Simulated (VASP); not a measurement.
A run of VASP 6.6.1:

File INCAR:

```
SYSTEM = HfS
PREC = Accurate
ENCUT = 520
EDIFF = 1E-6
ISMEAR = 0
SIGMA = 0.05
LREAL = .FALSE.
LASPH = .TRUE.
NELM = 100
ALGO = Normal
ISIF = 2
LWAVE = .FALSE.
LCHARG = .FALSE.
LDIPOL = .TRUE.
IDIPOL = 3
DIPOL = 0.5 0.5 0.500
GGA = RP
IBRION = 2
NSW = 60
EDIFFG = -0.01
```

Contents of KPOINTS:

```
regular mesh
0
G
  8 8 1
  0 0 0
```

Contents of POSCAR:

```
HfS
1.0
    3.3851959966      0.0000000000      0.0000000000
    0.0000000000      3.4292359600      0.0000000000
    0.0000000000      0.0000000000     24.7722190897
S Hf
4 4
Selective dynamics
Direct
    0.0000000050      0.5000000000      0.3027585043  F F F
    0.5000000050      0.5000000000      0.4211034018  F F F
    0.0000000050      0.5000000000      0.5394482994  T T T
    0.5000000050      0.5000000000      0.6577931969  T T T
    0.5000000000      0.0000000000      0.3422068031  F F F
    0.0000000000      0.0000000000      0.4605517006  F F F
    0.5000000000      0.0000000000      0.5788965982  T T T
    0.0000000000      0.0000000000      0.6972414957  T T T
```

Potentials or basis: VASP PAW PBE potentials, release 64 (S, Hf_pv).

The run is started by

```console
$ cat potpaw_PBE.64/S/POTCAR potpaw_PBE.64/Hf_pv/POTCAR > POTCAR
$ mpirun -np 1 vasp_std > vasp.out
```

Hardware: 1 thread of Intel(R) Xeon(R) Platinum 8375C CPU @ 2.90GHz (Ice Lake), with other jobs on the host.

How long does it take, and how much memory?

Run time: 33 min on 1 thread of Intel(R) Xeon(R) Platinum 8375C CPU @ 2.90GHz (Ice Lake), on a shared host, peak memory 0.56 GiB. Counts: scf iterations 134, k points 25, ion steps 10.
